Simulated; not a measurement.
What moves the pressure of N?

```xyz
2
Lattice="2.5195 0.0000 0.0000 -1.2597 2.1819 0.0000 0.0000 0.0000 2.4460" Properties=species:S:1:pos:R:3 pbc="T T T"
N     1.2597    0.7273    0.6115
N     0.0000    1.4546    1.8345
```

Atoms are numbered in the order listed.

Conventional cell: a = 2.519 Å, b = 2.519 Å, c = 2.446 Å, α = 90.00°, β = 90.00°, γ = 120.00°. N (atom 1) has 6 N at 1.90 Å as nearest neighbours.

The cell is the one relaxed in the Materials Project (mp-1061298), not relaxed further here; entries there can be hypothetical.

The calculation used DFT, r2SCAN, all-electron LAPW, scalar-relativistic.

Sampling and basis: a Γ-centred 16×16×15 k mesh, Fermi–Dirac smearing of 0.05 eV, basis error target 1 meV/atom, no spin polarisation.

In this reference run the pressure is 6.5 GPa (positive in compression). Each change below is made alone, on the same k mesh, with fractional coordinates held unless an atom is moved; x, y and z are the Cartesian axes.

Q: Order the changes by the shift of the pressure, most negative first.
A. atom 2 (N) moved by (0.0566, 0.0566, 0.0000) Å
B. volume scaled by 1.025
C. volume scaled by 0.975
D. z strained by -2 % at fixed volume

A: B (-5.5 GPa), A (-0.1 GPa), D (+2.0 GPa), C (+6.2 GPa).

Timing: 5 timed runs behind this (inputs of 2 atoms) took 11 to 74 s of wall time each (median 15 s), on one thread (processor not recorded). The program was a development build.
